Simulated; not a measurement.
An input:

```yaml
crystal:
  lattice:
    - [0.0, 2.5422164298, 2.5422164298]
    - [2.5422164298, 0.0, 2.5422164298]
    - [2.5422164298, 2.5422164298, 0.0]
  atoms:
    - { symbol: Th, position: [0.0, 0.0, 0.0] }
hamiltonian:
  xc: lda
  pseudopotentials:
    kind: paw
    paw:
      Th: "pseudopotentials/Th.paw"
basis:
  ecutwfc: 420
  fft_grid_basis: typed
kpoints:
  mp_grid: { grid: [18, 18, 18], shift: [0, 0, 0] }
magnetization:
  spin_polarized: false
scf:
  occupations: { method: fermi_dirac, width: 0.1 }
```

Output

```
Warning: the record states the generating functional pbe (its physics header spells it `PBE`), which answers neither for hamiltonian.xc's functional nor for the lda family's — results may be inconsistent (PPs are generated against a specific XC)
Engine: dft, x86_64-unknown-linux-gnu
Pseudopotentials: kind: paw
Pseudopotential: Th, paw, valence charge 12, recommended cutoff 420 eV (normal) 
Functional definition: SPW92
  exchange = slater_x
  correlation = pw_c
Crystal: 1 atoms, lattice volume = 32.860 Å³
Basis set: ecut = 420 eV, 645 PW (Γ)
Bands: 10, of which v1, the nominal top of the filled ones, is band 6 counted from 1 (5 counted from 0)
Symmetry: 48 space group operations
Space group: Fm-3m (ITA 225), of the structure as read, at distance tolerance 3.2e-5 Å
k-points: 195 of 5832
Non-local potential: Th, projectors of the file, l = 0: 3, l = 1: 2, l = 2: 2, l = 3: 3
PAW form: soft (Blöchl's): semilocal exchange-correlation on the pseudo side does not see the compensation charge
PAW frozen core: Th, regenerated for the run's functional, and the local potential with it (the file was generated under x = pbe(κ = 0.804, μ = 0.2195149727645171), c = pbe(β = 0.06672455060314922))
PAW one-centre angular grid: Th, 590 points (default); XC on 64 Gauss nodes
Initial density: superposition of atomic densities (neutral atoms: chi_scale 0, normalization atom), corrected by the library's trained network
Initial wavefunctions: pseudopotential atomic-orbital guess
Functional: x = slater, c = lda
SCF iter   1: F=—  HF=-12872.341567 eV  |F-HF|=—  |Δ(HF+E_count)|=         —  Δρ=6.94e-3  dr2=1.14e-2  ethr=1.77e-3  ⟨swp⟩=4.1  Hψ=9722  notcnv=0
SCF iter   2: F=—  HF=-12872.339026 eV  |F-HF|=—  |Δ(HF+E_count)|=   2.54e-3  Δρ=3.53e-3  dr2=2.78e-3  ethr=9.53e-5  ⟨swp⟩=2.6  Hψ=4572  notcnv=0
SCF iter   3: F=—  HF=-12872.338252 eV  |F-HF|=—  |Δ(HF+E_count)|=   7.74e-4  Δρ=2.70e-4  dr2=1.36e-5  ethr=2.32e-5  ⟨swp⟩=2.1  Hψ=3660  notcnv=0
SCF iter   4: F=—  HF=-12872.338263 eV  |F-HF|=—  |Δ(HF+E_count)|=   1.10e-5  Δρ=5.63e-5  dr2=8.39e-7  ethr=1.13e-7  ⟨swp⟩=2.0  Hψ=3123  notcnv=0
iter 5 did not close the SCF: its close was put off for the readings that it lacked (scf_convergence_deferred on its scf_iter line)
SCF iter   5: F=-12872.338263 eV  HF=-12872.338263 eV  |F-HF|=3.23e-9  |Δ(HF+E_count)|=   1.18e-7  Δρ=8.61e-6  dr2=1.02e-8  ethr=7.00e-9  ⟨swp⟩=2.2  Hψ=3193  notcnv=0
SCF iter   6: F=-12872.338263 eV  HF=-12872.338263 eV  |F-HF|=1.62e-10  |Δ(HF+E_count)|=   4.50e-9  Δρ=6.89e-7  dr2=1.88e-10  ethr=8.49e-11  ⟨swp⟩=1.0  Hψ=5880  notcnv=0
SCF 1 converged in 6 iterations: F = -12872.338263 eV  dr2 = 1.88e-10
SCF converged after 6 iterations
Free energy (F): -12872.338263 eV
Harris-Foulkes:  -12872.338263 eV  (|F-HF|=1.62e-10)
Internal energy: -12872.290730 eV  (E = F + TS)
E sigma→0 (E₀):  -12872.314496 eV
Entropy (-TS):   -0.047533 eV (-47.533 meV/atom)
Fermi energy:    15.076373 eV
--- Per-component energies (eV) ---
  E_band       = -7.607000
  E_kinetic    = 225.058184
  E_local      = -329.943210  (includes V_loc(G=0)·N_el)
  E_nonlocal   = 162.087811
  E_hartree    = 81.345162
  E_xc         = -385.671761
  E_vxc        = -178.283464  (∫ρ·V_xc dr)
  E_paw        = -11690.501561  (= ΣΔE_a)
  E_vpaw       = -49.216421  (= ΣTr[D̂ρ^β])
  E_aug_tail   = -0.000001  (compensation charges beyond the density's cutoff)
  E_ewald      = -934.906232
  E_core_change = 0.240879  (= ΣΔE_core)
  E_smearing   = -0.047533  (= −TS)
  E_closure    = -0.000000  (closes the sum)
  Σ components = -12872.338263   (vs F -12872.338263, Δ=0.00e0)
```

Run time: the run behind this took 0.65 s of wall time on 4 threads (processor not recorded). The program was a development build.
